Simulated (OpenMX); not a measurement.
# YHSe (P-6m2) in OpenMX: equation of state

How stiff is YHSe in PBE, and what volume does it want? The cell is scaled to several volumes.

Everything below comes from runs of OpenMX 3.8.5. Logs are shortened: lines on timing, memory, paths and dates and some standing lists are left out, and cuts for length are marked.

**1. Starting point**

Symmetry: P-6m2, No. 187, hexagonal system. Conventional cell: a = 3.841 Å, b = 3.841 Å, c = 3.916 Å, α = 90.00°, β = 90.00°, γ = 120.00°. Y (site symmetry -6m2) has 3 H at 2.22 Å as nearest neighbours. Se (site symmetry -6m2) is surrounded by 6 Y at 2.96 Å and 6 H at 2.96 Å. Around H (site symmetry -6m2) lie 3 Y at 2.22 Å.

The cell comes from a database or a generator and needn't be the stable form of this composition.

**2. Single point, PBE, 16.34 Å³/atom (volume scaled by 0.98)**

Input file YHSe.dat:

```
System.CurrrentDirectory             ./
System.Name                          YHSe
DATA.PATH                            ./DFT_DATA13
level.of.stdout                      1
level.of.fileout                     0
Species.Number                       3
<Definition.of.Atomic.Species
  Y   Y8.0-s3p2d2            Y_PBE13
  Se  Se7.0-s3p2d2           Se_PBE13
  H   H6.0-s2p1              H_PBE13
Definition.of.Atomic.Species>

Atoms.Number                         3
Atoms.SpeciesAndCoordinates.Unit     FRAC
<Atoms.SpeciesAndCoordinates
    1  Y     0.0000000000    0.0000000000    0.0000000000   5.500  5.500
    2  Se    0.6666666667    0.3333333333    0.5000000000   3.000  3.000
    3  H     0.3333333333    0.6666666667    0.0000000000   0.500  0.500
Atoms.SpeciesAndCoordinates>

Atoms.UnitVectors.Unit               Ang
<Atoms.UnitVectors
     3.8151524964    0.0000000000    0.0000000000
    -1.9075762482    3.3040189812    0.0000000000
     0.0000000000    0.0000000000    3.8892699121
Atoms.UnitVectors>

scf.XcType                           GGA-PBE
scf.SpinPolarization                 off
scf.ElectronicTemperature            580.226
scf.maxIter                          100
scf.EigenvalueSolver                 band
scf.Kgrid                            9 9 7
scf.Mixing.Type                      rmm-diisk
scf.Init.Mixing.Weight               0.05
scf.Min.Mixing.Weight                0.001
scf.Max.Mixing.Weight                0.3
scf.Mixing.History                   25
scf.Mixing.StartPulay                8
scf.criterion                        1.0e-8
MD.Type                              nomd
scf.Ngrid                            40 40 48
scf.energycutoff                     400.0
```

Potentials or basis: OpenMX 2013 PBE set, Y8.0-s3p2d2, Se7.0-s3p2d2, H6.0-s2p1, fixed grid of 40 × 40 × 48 points.

On the command line:

```
$ openmx YHSe.dat -nt 1 > YHSe.std
```

YHSe.out:

```text
Required cutoff energy (Ryd) for 3D-grids = 410.3734
      Used cutoff energy (Ryd) for 3D-grids = 405.0764, 405.0764, 420.9673
  Num. of grids of a-, b-, and c-axes = 40, 40, 48

  Num.Grid1.    40
  Num.Grid2.    40
  Num.Grid3.    48

  Cell_Volume =    330.840772904540 (Bohr^3)
  GridVol     =      0.004307822564 (Bohr^3)
  Cell vectors (bohr) of the grid cell (gtv)
    gtv_a =  0.180239820571,  0.000000000000,  0.000000000000
    gtv_b = -0.090119910285,  0.156092263388,  0.000000000000
    gtv_c =  0.000000000000,  0.000000000000,  0.153117800614
    |gtv_a| =  0.180239820571
    |gtv_b| =  0.180239820571
    |gtv_c| =  0.153117800614

***********************************************************

***********************************************************
                  SCF history at MD= 1
***********************************************************

   SCF=   1  NormRD=  1.000000000000  Uele= -13.697618220948
   SCF=   2  NormRD=  1.007664723619  Uele= -13.712522676603
   SCF=   3  NormRD=  0.970593981464  Uele= -13.717959488326
   SCF=   4  NormRD=  0.537782259718  Uele= -13.780733255571
   SCF=   5  NormRD=  0.306496997445  Uele= -13.804822948971
   SCF=   6  NormRD=  0.182685066496  Uele= -13.811660353370
   SCF=   7  NormRD=  0.114478868253  Uele= -13.811674741209
   SCF=   8  NormRD=  0.075056846159  Uele= -13.809448971308
   SCF=   9  NormRD=  0.009827131983  Uele= -13.798459950869
   SCF=  10  NormRD=  0.002316814171  Uele= -13.798005277350
   SCF=  11  NormRD=  0.000708573767  Uele= -13.797538297461
   SCF=  12  NormRD=  0.000037100946  Uele= -13.797587305749
   SCF=  13  NormRD=  0.000001355413  Uele= -13.797593948212
   SCF=  14  NormRD=  0.000000238054  Uele= -13.797593504489
   SCF=  15  NormRD=  0.000000042404  Uele= -13.797593566114
   SCF=  16  NormRD=  0.000000010229  Uele= -13.797593560415

***********************************************************
        Total energy (Hartree) at MD = 1
***********************************************************

  Uele.        -13.797593560415

  Ukin.         15.106084586077
  UH0.        -644.282406776553
  UH1.           0.018306958107
  Una.         -21.765216038463
  Unl.           3.269547512746
  Uxc0.         -4.830578532294
  Uxc1.         -4.830578532294
  Ucore.       607.184383483571
  Uhub.          0.000000000000
  Ucs.           0.000000000000
  Uzs.           0.000000000000
  Uzo.           0.000000000000
  Uef.           0.000000000000
  UvdW           0.000000000000
  Utot.        -50.130457339102

  Note:
[... 19 lines left out ...]
  (see also PRB 72, 045121(2005) for the energy contributions)

  Chemical potential (Hartree)      -0.193520188332

***********************************************************
[... 22 lines left out ...]
   12   -0.03839419097170  -0.03839419097170
   13   -0.00658503003181  -0.00658503003181
[... 9 lines left out ...]
    3   -1.04202969280211  -1.04202969280211
    4   -1.03908531338764  -1.03908531338764
    5   -0.67361206758998  -0.67361206758998
    6   -0.39671444759742  -0.39671444759742
    7   -0.34389773667276  -0.34389773667276
    8   -0.31697877353716  -0.31697877353716
    9   -0.30593040403159  -0.30593040403159
   10   -0.09918832507253  -0.09918832507253
   11   -0.06857878519137  -0.06857878519137
   12   -0.05641118653528  -0.05641118653528
   13   -0.02053775822758  -0.02053775822758
   14   -0.00088690710772  -0.00088690710772
   15    0.06920499118724   0.06920499118724
   [... 28 higher levels ...]

   [... 281 further k-points ...]

   kloop=283
   k1=   0.00000 k2=  -0.00000 k3=   0.00000

    1   -1.77160200685448  -1.77160200685448
    2   -1.04008041313823  -1.04008041313823
    3   -1.03620250618354  -1.03620250618354
    4   -1.03616996711795  -1.03616996711795
    5   -0.70994270260301  -0.70994270260301
    6   -0.35728574174736  -0.35728574174736
    7   -0.28562210150879  -0.28562210150879
    8   -0.28091843234520  -0.28091843234520
    9   -0.28078045314124  -0.28078045314124
   10   -0.16547304401323  -0.16547304401323
   11   -0.08038757885083  -0.08038757885083
   12   -0.08008865491966  -0.08008865491966
   13   -0.07587198816881  -0.07587198816881
   14   -0.07581849150069  -0.07581849150069
   15    0.08462301669041   0.08462301669041
   [... 28 higher levels ...]

***********************************************************
                   Mulliken populations
***********************************************************

  Total spin moment (muB)   0.000000000

                    Up spin      Down spin     Sum           Diff
      1    Y      5.005438635  5.005438635  10.010877269   0.000000000
      2   Se      3.336824967  3.336824967   6.673649934   0.000000000
      3    H      0.657736398  0.657736398   1.315472797   0.000000000

 Sum of MulP: up   =     9.00000 down          =     9.00000
              total=    18.00000 ideal(neutral)=    18.00000

  Decomposed Mulliken populations

    1    Y          Up spin      Down spin     Sum           Diff
            multiple
  s           0    1.000586975  1.000586975   2.001173950   0.000000000
   sum over m      1.000586975  1.000586975   2.001173950   0.000000000
  s           1    0.134890972  0.134890972   0.269781945   0.000000000
   sum over m      0.134890972  0.134890972   0.269781945   0.000000000
  s           2   -0.000773132 -0.000773132  -0.001546263   0.000000000
   sum over m     -0.000773132 -0.000773132  -0.001546263   0.000000000
   sum over m+mul  1.134704816  1.134704816   2.269409631   0.000000000
  px          0    0.994444989  0.994444989   1.988889978   0.000000000
  py          0    0.994461823  0.994461823   1.988923645   0.000000000
  pz          0    0.997882076  0.997882076   1.995764151   0.000000000
   sum over m      2.986788887  2.986788887   5.973577774   0.000000000
  px          1    0.044257634  0.044257634   0.088515269   0.000000000
  py          1    0.044169891  0.044169891   0.088339782   0.000000000
  pz          1    0.045615401  0.045615401   0.091230802   0.000000000
[... 48 lines left out ...]
    3    H          Up spin      Down spin     Sum           Diff
            multiple
  s           0    0.606669167  0.606669167   1.213338333   0.000000000
   sum over m      0.606669167  0.606669167   1.213338333   0.000000000
  s           1   -0.003738963 -0.003738963  -0.007477927   0.000000000
   sum over m     -0.003738963 -0.003738963  -0.007477927   0.000000000
   sum over m+mul  0.602930203  0.602930203   1.205860407   0.000000000
  px          0    0.015122030  0.015122030   0.030244061   0.000000000
  py          0    0.015075519  0.015075519   0.030151038   0.000000000
  pz          0    0.024608646  0.024608646   0.049217291   0.000000000
   sum over m      0.054806195  0.054806195   0.109612390   0.000000000
   sum over m+mul  0.054806195  0.054806195   0.109612390   0.000000000

***********************************************************
       xyz-coordinates (Ang) and forces (Hartree/Bohr)
***********************************************************

<coordinates.forces
  3
    1     Y     0.00000   0.00000   0.00000  -0.000011159128  0.000032441461  0.000000000022
    2    Se     1.90758   1.10134   1.94463  -0.000033237949 -0.000034138970 -0.000000000014
    3     H    -0.00000   2.20268   0.00000   0.000044494723  0.000001641937 -0.000000000008
coordinates.forces>

***********************************************************
       Fractional coordinates of the final structure
***********************************************************

     1      Y     0.00000000000000   0.00000000000000   0.00000000000000
     2     Se     0.66666666670000   0.33333333330000   0.50000000000000
     3      H     0.33333333330000   0.66666666670000   0.00000000000000
```

Wall time 1.8 min (1 thread of Arm Neoverse V1, shared host); peak memory 0.92 GiB.

Results:

```yaml
Free_energy: -1364.1192 eV
Band_gap_on_the_k_mesh: 1.56 eV, indirect (least direct gap 1.74 eV)
Mulliken_charges: Y +0.99; Se -0.67; H -0.32 e
```

Caveat: Mulliken charges move with the basis; an odd mesh through Γ misses points on the zone boundary, where band edges often lie; the basis of atomic orbitals isn't converged, which shifts pressures, moduli and gaps.

**3. Single point, PBE, 17.01 Å³/atom (volume scaled by 1.02)**

YHSe.dat, as its differences from that of step 2:

```diff
@@ -22,5 +22,5 @@
 <Atoms.UnitVectors
-     3.8151524964    0.0000000000    0.0000000000
-    -1.9075762482    3.3040189812    0.0000000000
-     0.0000000000    0.0000000000    3.8892699121
+     3.8663687085    0.0000000000    0.0000000000
+    -1.9331843542    3.3483735219    0.0000000000
+     0.0000000000    0.0000000000    3.9414811075
 Atoms.UnitVectors>
```

Potentials or basis: OpenMX 2013 PBE set, Y8.0-s3p2d2, Se7.0-s3p2d2, H6.0-s2p1, fixed grid of 40 × 40 × 48 points.

On the command line:

```
$ openmx YHSe.dat -nt 1 > YHSe.std
```

It took 1.8 min on 1 thread of Arm Neoverse V1, shared host; peak memory 0.96 GiB.

The run converged. Its results:

* Free energy: -1364.1275 eV
* Band gap on the k mesh: 1.55 eV, indirect (least direct gap 1.76 eV)
* Mulliken charges: Y +0.96; Se -0.64; H -0.32 e

Caveat: Mulliken charges move with the basis; an odd mesh through Γ misses points on the zone boundary, where band edges often lie; the basis of atomic orbitals isn't converged, which shifts pressures, moduli and gaps.

**4. Single point, PBE, 16.01 Å³/atom (volume scaled by 0.96)**

YHSe.dat, as its differences from that of step 3:

```diff
@@ -22,5 +22,5 @@
 <Atoms.UnitVectors
-     3.8663687085    0.0000000000    0.0000000000
-    -1.9331843542    3.3483735219    0.0000000000
-     0.0000000000    0.0000000000    3.9414811075
+     3.7890204948    0.0000000000    0.0000000000
+    -1.8945102474    3.2813880040    0.0000000000
+     0.0000000000    0.0000000000    3.8626302410
 Atoms.UnitVectors>
```

On the command line:

```
$ openmx YHSe.dat -nt 1 > YHSe.std
```

It took 1.8 min on 1 thread of Arm Neoverse V1, shared host; peak memory 1 GiB.

Results (log left out):

```yaml
Free_energy: -1364.0980 eV
Band_gap_on_the_k_mesh: 1.56 eV, indirect (least direct gap 1.74 eV)
Mulliken_charges: Y +1.00; Se -0.69; H -0.31 e
```

Caveat: Mulliken charges move with the basis; an odd mesh through Γ misses points on the zone boundary, where band edges often lie; the basis of atomic orbitals isn't converged, which shifts pressures, moduli and gaps.

**5. Single point, PBE, 17.34 Å³/atom (volume scaled by 1.04)**

YHSe.dat, as its differences from that of step 4:

```diff
@@ -22,5 +22,5 @@
 <Atoms.UnitVectors
-     3.7890204948    0.0000000000    0.0000000000
-    -1.8945102474    3.2813880040    0.0000000000
-     0.0000000000    0.0000000000    3.8626302410
+     3.8914757023    0.0000000000    0.0000000000
+    -1.9457378511    3.3701168164    0.0000000000
+     0.0000000000    0.0000000000    3.9670758578
 Atoms.UnitVectors>
```

On the command line:

```
$ openmx YHSe.dat -nt 1 > YHSe.std
```

Wall time 1.7 min (1 thread of Arm Neoverse V1, shared host); peak memory 0.95 GiB.

It converged, with:

- Free energy: -1364.1165 eV
- Band gap on the k mesh: 1.55 eV, indirect (least direct gap 1.76 eV)
- Mulliken charges: Y +0.94; Se -0.62; H -0.32 e

Caveat: Mulliken charges move with the basis; an odd mesh through Γ misses points on the zone boundary, where band edges often lie; the basis of atomic orbitals isn't converged, which shifts pressures, moduli and gaps.

**6. Single point, PBE, 15.67 Å³/atom (volume scaled by 0.94)**

YHSe.dat, as its differences from that of step 5:

```diff
@@ -22,5 +22,5 @@
 <Atoms.UnitVectors
-     3.8914757023    0.0000000000    0.0000000000
-    -1.9457378511    3.3701168164    0.0000000000
-     0.0000000000    0.0000000000    3.9670758578
+     3.7625229811    0.0000000000    0.0000000000
+    -1.8812614905    3.2584404839    0.0000000000
+     0.0000000000    0.0000000000    3.8356179570
 Atoms.UnitVectors>
```

Potentials or basis: OpenMX 2013 PBE set, Y8.0-s3p2d2, Se7.0-s3p2d2, H6.0-s2p1, fixed grid of 40 × 40 × 48 points.

On the command line:

```
$ openmx YHSe.dat -nt 1 > YHSe.std
```

Wall time 1.9 min (1 thread of Arm Neoverse V1, shared host); peak memory 1 GiB.

It converged, with:

| Item | Value |
| --- | --- |
| Free energy | -1364.0636 eV |
| Largest force | 0.003 eV/Å |
| Band gap on the k mesh | 1.56 eV, indirect (least direct gap 1.72 eV) |
| Mulliken charges | Y +1.02; Se -0.70; H -0.31 e |

Caveat: Mulliken charges move with the basis; an odd mesh through Γ misses points on the zone boundary, where band edges often lie; the basis of atomic orbitals isn't converged, which shifts pressures, moduli and gaps.

**7. Single point, PBE, 17.68 Å³/atom (volume scaled by 1.06)**

YHSe.dat, as its differences from that of step 6:

```diff
@@ -22,5 +22,5 @@
 <Atoms.UnitVectors
-     3.7625229811    0.0000000000    0.0000000000
-    -1.8812614905    3.2584404839    0.0000000000
-     0.0000000000    0.0000000000    3.8356179570
+     3.9162628400    0.0000000000    0.0000000000
+    -1.9581314200    3.3915831074    0.0000000000
+     0.0000000000    0.0000000000    3.9923445382
 Atoms.UnitVectors>
```

On the command line:

```
$ openmx YHSe.dat -nt 1 > YHSe.std
```

Wall time 1.7 min (1 thread of Arm Neoverse V1, shared host); peak memory 0.94 GiB.

It converged, with:

```yaml
Free_energy: -1364.0970 eV
Band_gap_on_the_k_mesh: 1.54 eV, indirect (least direct gap 1.77 eV)
Mulliken_charges: Y +0.93; Se -0.60; H -0.32 e
```

Caveat: Mulliken charges move with the basis; an odd mesh through Γ misses points on the zone boundary, where band edges often lie; the basis of atomic orbitals isn't converged, which shifts pressures, moduli and gaps.

**8. Equation of state, PBE**

Potentials or basis: OpenMX 2013 PBE set, Y8.0-s3p2d2, Se7.0-s3p2d2, H6.0-s2p1, fixed grid of 40 × 40 × 48 points.

This step only gathers the single runs of the series.

Results:

```
Equilibrium volume                        : 16.80 Å³/atom
Bulk modulus at fixed shape and positions : 83 GPa
Pressure derivative of the bulk modulus   : 4.2
```

Energy against volume, from the lowest point:
| volume (Å³/atom) | energy (meV/atom) |
| --- | --- |
| 15.675 | 21.70 |
| 16.008 | 10.24 |
| 16.342 | 3.16 |
| 16.675 | 0.00 |
| 17.009 | 0.41 |
| 17.342 | 4.06 |
| 17.676 | 10.57 |

Caveat: volumes in these bases differ from converged ones by about 1 %, for some elements by several; the cell was scaled at fixed shape and fractional positions, which overstates the stiffness of a crystal with free parameters, most of all of layers and chains; the basis of atomic orbitals isn't converged, which shifts pressures, moduli and gaps.
